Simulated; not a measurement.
Point defect: Ag on a Ga site in GaAs

The calculation used an electronic-structure code, DFT LDA, scalar-relativistic, plane waves, PAW. (420 eV cutoff, 1×1×1 k-mesh, Gaussian smearing of 0.02 eV, collinear spin in charge -1 alone)

Host crystal, relaxed:

```xyz
2
Lattice="0.0000 2.8017 2.8017 2.8017 0.0000 2.8017 2.8017 2.8017 0.0000" Properties=species:S:1:pos:R:3 pbc="T T T"
Ga    0.0000    0.0000    0.0000
As    4.2025    4.2025    4.2025
```

Supercell of 32 atoms, rows in host cell vectors: 1 -3 1; -3 1 1; 1 1 -3. Atoms relax at the host's cell from a start displaced at random by 0.06 Å near the defect, so other minima may exist. The cell is small, so energies carry finite-size errors of tenths of an eV. The zone centre alone is far too coarse a mesh for this cell, so the numbers show that error and aren't the defect's converged properties. The host's Kohn–Sham gap is 0.49 eV.

Defect: Ag on a Ga site, charge 0.

Command:

```bash
dft run input.yaml --threads 4 --pin off --max-ram 8192MiB --backend cpu --events-out ev --progress --plain --runs-dir out
```

The input:

```yaml
crystal:
  lattice:
    - [-5.603381592, 5.603381592, -5.603381592]
    - [5.603381592, -5.603381592, -5.603381592]
    - [-5.603381592, -5.603381592, 5.603381592]
  atoms:
    - { symbol: Ag, position: [0.2369454947, 0.7493190492, 0.000638254] }
    - { symbol: Ga, position: [0.0, 0.75, 0.25] }
    - { symbol: Ga, position: [0.75, 0.75, 0.5] }
    - { symbol: Ga, position: [0.5, 0.5, 0.0] }
    - { symbol: Ga, position: [0.5, 0.75, 0.75] }
    - { symbol: Ga, position: [0.25, 0.5, 0.25] }
    - { symbol: Ga, position: [0.0, 0.5, 0.5] }
    - { symbol: Ga, position: [0.75, 0.25, 0.0] }
    - { symbol: Ga, position: [0.75, 0.5, 0.75] }
    - { symbol: Ga, position: [0.5, 0.25, 0.25] }
    - { symbol: Ga, position: [0.25, 0.25, 0.5] }
    - { symbol: Ga, position: [0.0, 0.0, 0.0] }
    - { symbol: Ga, position: [0.0, 0.25, 0.75] }
    - { symbol: Ga, position: [0.75, 0.0, 0.25] }
    - { symbol: Ga, position: [0.5, 0.0, 0.5] }
    - { symbol: Ga, position: [0.25, 0.0, 0.75] }
    - { symbol: As, position: [0.517322345, 0.0041845009, 0.2550733264] }
    - { symbol: As, position: [0.25, 1.0, 0.5] }
    - { symbol: As, position: [1.0, 1.0, 0.75] }
    - { symbol: As, position: [0.75, 0.75, 0.25] }
    - { symbol: As, position: [0.75, 1.0, 1.0] }
    - { symbol: As, position: [0.5, 0.75, 0.5] }
    - { symbol: As, position: [0.2461696773, 0.7523502935, 0.7511159692] }
    - { symbol: As, position: [0.0, 0.5, 0.25] }
    - { symbol: As, position: [0.9820950456, 0.7506711979, 0.9878252278] }
    - { symbol: As, position: [0.75, 0.5, 0.5] }
    - { symbol: As, position: [0.5, 0.5, 0.75] }
    - { symbol: As, position: [0.25, 0.25, 0.25] }
    - { symbol: As, position: [0.2542930583, 0.5049641964, 0.0006162382] }
    - { symbol: As, position: [1.0, 0.25, 0.5] }
    - { symbol: As, position: [0.75, 0.25, 0.75] }
    - { symbol: As, position: [0.5, 0.25, 0.0] }
  host:
    lattice:
      - [0.0, 2.801690796, 2.801690796]
      - [2.801690796, 0.0, 2.801690796]
      - [2.801690796, 2.801690796, 0.0]
    atoms:
      - { symbol: Ga, position: [0.0, 0.0, 0.0] }
      - { symbol: As, position: [0.75, 0.75, 0.75] }
basis:
  ecutwfc: 420
  xc_grid: 2
kpoints:
  mp_grid: { grid: [1, 1, 1], shift: [0.0, 0.0, 0.0] }
hamiltonian:
  xc: lda
scf:
  occupations: { method: gaussian, width: 0.02 }
output:
  forces: true
  stress: false
  eigenvalues: true
  charged_corrections:
    defect_position: [0.25, 0.75, 0.0]
    epsilon: [[15.8256, 0.0, 0.0], [0.0, 15.8256, 0.0], [0.0, 0.0, 15.8256]]
relax:
  adjacent_minimum: "off"
  f_tol: 0.025
  max_steps: 45
```

From the output:

```
Warning: RAYON_NUM_THREADS=4 ignored (pool sized by the plan → 4); use --threads N
Crystal: 32 atoms, lattice volume = 703.737 Å³
Basis set: ecut = 420 eV, 13811 PW (Γ), exchange–correlation on 144×144×144 points (8 copies of the dense FFT grid, shifted against one another)
Bands: 273, of which v1, the nominal top of the filled ones, is band 227 counted from 1 (226 counted from 0)
Symmetry: 1 space group operations
Space group: P1 (ITA 1), of the structure as read, at distance tolerance 8.9e-5 Å
k-points: 1
relax step   1: F+E_penalty+E_count = -139445.30894949 eV  Δ(F+E_penalty+E_count) = +0.000e0 eV  max|allowed force component| = 8.693e-1 eV/Å  Δτ_max = 0.0000 Å
relax step   2: F+E_penalty+E_count = -139445.55345121 eV  Δ(F+E_penalty+E_count) = -2.445e-1 eV  max|allowed force component| = 2.352e-1 eV/Å  Δτ_max = 0.0821 Å
relax step   3: F+E_penalty+E_count = -139445.59970337 eV  Δ(F+E_penalty+E_count) = -4.625e-2 eV  max|allowed force component| = 1.452e-1 eV/Å  Δτ_max = 0.0621 Å
relax step   4: F+E_penalty+E_count = -139445.62190246 eV  Δ(F+E_penalty+E_count) = -2.220e-2 eV  max|allowed force component| = 2.421e-1 eV/Å  Δτ_max = 0.1099 Å
relax step   5: F+E_penalty+E_count = -139445.65031716 eV  Δ(F+E_penalty+E_count) = -2.841e-2 eV  max|allowed force component| = 1.396e-1 eV/Å  Δτ_max = 0.0386 Å
relax step   6: F+E_penalty+E_count = -139445.66629033 eV  Δ(F+E_penalty+E_count) = -1.597e-2 eV  max|allowed force component| = 4.176e-2 eV/Å  Δτ_max = 0.0351 Å
relax step   7: F+E_penalty+E_count = -139445.66818934 eV  Δ(F+E_penalty+E_count) = -1.899e-3 eV  max|allowed force component| = 1.940e-2 eV/Å  Δτ_max = 0.0196 Å
SCF converged after 7 iterations
Free energy (F): -139445.668189 eV
E sigma→0 (E₀):  -139445.668189 eV
Fermi energy:    8.789809 eV
```

The relaxation gained 0.36 eV in 7 steps. It took 65 s on 4 threads of Intel(R) Xeon(R) Processor @ 2.10GHz (Emerald Rapids) (shared host), peak memory 0.98 GiB.